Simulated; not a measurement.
## BaLiF3: energy along a strain

BaLiF3, Pm-3m, a = 3.989 Å (as given, not relaxed at this level: -1.7 GPa). The structure is a Materials Project entry; whether it is the stable form wasn't checked. The program: PBEsol, PAW, 420 eV, Γ-centred 6×6×6 mesh on 5 atoms, Gaussian smearing 0.05 eV; no spin polarisation. Cell vectors (Å): 3.989 0.000 0.000; 0.000 3.989 0.000; 0.000 0.000 3.989. The cell is strained by x per cent times the pattern (0 0 0 1 0 0) in the order xx yy zz yz xz xy (engineering shears), with fractional coordinates held. y is the free energy over the start, V0 = 12.691 Å³/atom. Symmetry makes y even in x. Points with a strain past 8.5 % were computed too (4) and aren't used here.

| x (%) | y (meV/atom) |
| --- | --- |
| -7.50 | 10.00 |
| 0.00 | 0.00 |
| 1.87 | ? |
| 3.75 | 2.46 |
| 5.62 | 5.58 |

Problem. Fit y = c2 x² + c4 x⁴ to the other rows, get the stiffness along the pattern, and predict the missing energy.

Solution. Least squares on the rows shown. y = 0.1748 x² + 5.409×10⁻⁵ x⁴. The clamped-ion stiffness p·C·p = 2 × 1.748 eV × 160.2 / 12.691 Å³ = 44 GPa, which is C44 in these axes (second derivative at the start, which stands under stress). At x = 1.87 the fit asked for gives 0.61 meV/atom. The run gave 0.58 meV/atom, so the fit is 0.03 meV/atom too high, a small miss on the scale of the series.

Symmetry holds off the tilts and polar distortions that many cubic perovskites undergo.

Timing: 9 of the runs behind this (PBEsol single point; inputs of 5 atoms) took 2.1 to 5.3 s of wall time each (median 4.8 s), on one thread (processor not recorded). The program was a development build.
